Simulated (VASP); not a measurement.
MgTe: band structure with RPBE

Crystal: MgTe.

```
Te Mg
1.0
     4.52000    0.00000    0.00000
    -2.26000    3.91443    0.00000
     0.00000    0.00000    7.33000
Te Mg
2 2
Cartesian
  2.2600 1.3048 6.4870
  0.0000 2.6096 2.8220
  2.2600 1.3048 3.6650
  0.0000 2.6096 0.0000
```

| Item | Value |
| --- | --- |
| Program | VASP 6.6.1 |
| Task | band structure |
| Functional | RPBE |
| Potentials or basis | VASP PAW PBE potentials, release 64 (Te, Mg) |
| Cutoff | 520 eV |
| k mesh | 7 × 7 × 4 |
| Occupations | fermi-dirac, width 0.05 eV |
| Spin | no spin polarisation |
| Further INCAR settings | ALGO = Fast; EDIFF = 1e-06; NBANDS = 16 |

- Pressure: 3.6 GPa
- Largest force: 0.239 eV/Å
- Band gap on the k mesh: 2.73 eV, direct
- Band gap along the path: 2.73 eV, direct

Forces in eV/Å, atoms in the order of the input:
```
Te   0.000  0.000 -0.239
Te   0.000  0.000 -0.239
Mg   0.000  0.000  0.239
Mg   0.000  0.000  0.239
```

Stress tensor (GPa, compression positive):
```
4.10 0.00 0.00
0.00 4.10 0.00
0.00 0.00 2.64
```

Levels at the corners of the path, in eV from the valence-band top:
| point | band 6 | band 7 | band 8 | band 9 | band 10 | band 11 |
| --- | --- | --- | --- | --- | --- | --- |
| Γ | -0.15 | -0.15 | 0.00 | 2.73 | 3.03 | 5.26 |
| M | -1.41 | -1.06 | -0.61 | 3.14 | 3.93 | 4.40 |
| M | -1.41 | -1.06 | -0.61 | 3.14 | 3.93 | 4.40 |
| K | -1.56 | -1.50 | -1.50 | 3.60 | 5.87 | 5.87 |
| K | -1.56 | -1.50 | -1.50 | 3.60 | 5.87 | 5.87 |
| Γ | -0.15 | -0.15 | 0.00 | 2.73 | 3.03 | 5.26 |
| Γ | -0.15 | -0.15 | 0.00 | 2.73 | 3.03 | 5.26 |
| A | -0.42 | -0.42 | -0.42 | 3.57 | 3.57 | 5.50 |
| A | -0.42 | -0.42 | -0.42 | 3.57 | 3.57 | 5.50 |
| L | -1.06 | -0.96 | -0.96 | 3.31 | 3.31 | 4.23 |
| L | -1.06 | -0.96 | -0.96 | 3.31 | 3.31 | 4.23 |
| H | -2.14 | -0.69 | -0.69 | 3.95 | 3.95 | 5.26 |
| H | -2.14 | -0.69 | -0.69 | 3.95 | 3.95 | 5.26 |
| A | -0.42 | -0.42 | -0.42 | 3.57 | 3.57 | 5.50 |
| L | -1.06 | -0.96 | -0.96 | 3.31 | 3.31 | 4.23 |
| M | -1.41 | -1.06 | -0.61 | 3.14 | 3.93 | 4.40 |
| K | -1.56 | -1.50 | -1.50 | 3.60 | 5.87 | 5.87 |
| H | -2.14 | -0.69 | -0.69 | 3.95 | 3.95 | 5.26 |

Run time: 2.9 min on 1 thread of Intel(R) Xeon(R) Platinum 8488C (Sapphire Rapids) (shared host), peak memory 0.3 GiB.

Caveat: the PAW data sets were made with another functional, which shifts forces and pressure a little; spin-orbit coupling is left out, which moves the levels of the heavy elements. As with any semilocal functional, this RPBE gap is likely too small.
